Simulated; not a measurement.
# Calculated 45Sc nuclear quadrupole resonance for Sc2Si2O7

Cell: a structure deposited in the COD, its atoms then relaxed with PBE in this cell.

```cif
data_Sc2Si2O7
_symmetry_space_group_name_H-M 'C2/m'
_symmetry_Int_Tables_number 12
_cell_length_a 6.5600
_cell_length_b 8.5800
_cell_length_c 4.7400
_cell_angle_alpha 90.000
_cell_angle_beta 103.130
_cell_angle_gamma 90.000
loop_
_atom_site_label
_atom_site_type_symbol
_atom_site_symmetry_multiplicity
_atom_site_Wyckoff_symbol
_atom_site_fract_x
_atom_site_fract_y
_atom_site_fract_z
Sc Sc 4 h 0.5000 0.8105 0.5000
Si Si 4 i 0.2233 0.0000 0.9062
O5 O 2 a 0.0000 0.0000 0.0000
O6 O 4 i 0.3947 0.0000 0.2196
O8 O 8 j 0.2345 0.1575 0.7111
```

One atom of each set is listed; the run and its k-mesh use a cell of 11 atoms with edges of 5.40, 5.40, 4.74 Å.

Method: Kohn–Sham DFT, PBE, plane waves and PAW (field gradients read without the response of the frozen cores, which leaves them typically 4 to 6 % off), scalar-relativistic, 420 eV cutoff, Γ-centred 5×5×5 k-points, Fermi–Dirac smearing 0.02 eV.

45Sc: I = 7/2, Q = -220.0 mb (year-2017 value). Static lattice, zero field.

Task: At which frequencies do the 45Sc NQR lines lie?

Result: For I = 7/2 and η = 0 the lines are |C_Q|/14 times 1, 2 and 3; η shifts the lowest up most. At large η the states mix, and weaker lines appear at sums of the main ones; lines under 5 % of the strongest are left out.

| site | atoms | V_zz (10²¹ V/m²) | C_Q (MHz) | η | line frequencies (MHz) |
| --- | --- | --- | --- | --- | --- |
| Sc | 2 | 3.90 | -20.8 | 0.38 | 2.12, 2.80, 4.38, 4.92 |

The database positions were far from equilibrium, so the relaxed structure may not be the compound's real one.

The run behind this (11 atoms in its input) took 26 s on one thread of AMD EPYC 9R45 (Zen 5), with a peak memory of 0.57 GiB. Launch command: `dft run input.yaml --threads 1 --pin off --max-ram 3072MiB --backend cpu --events-out ev --progress --plain --runs-dir out`. The host was shared with other jobs. The program was a development build.
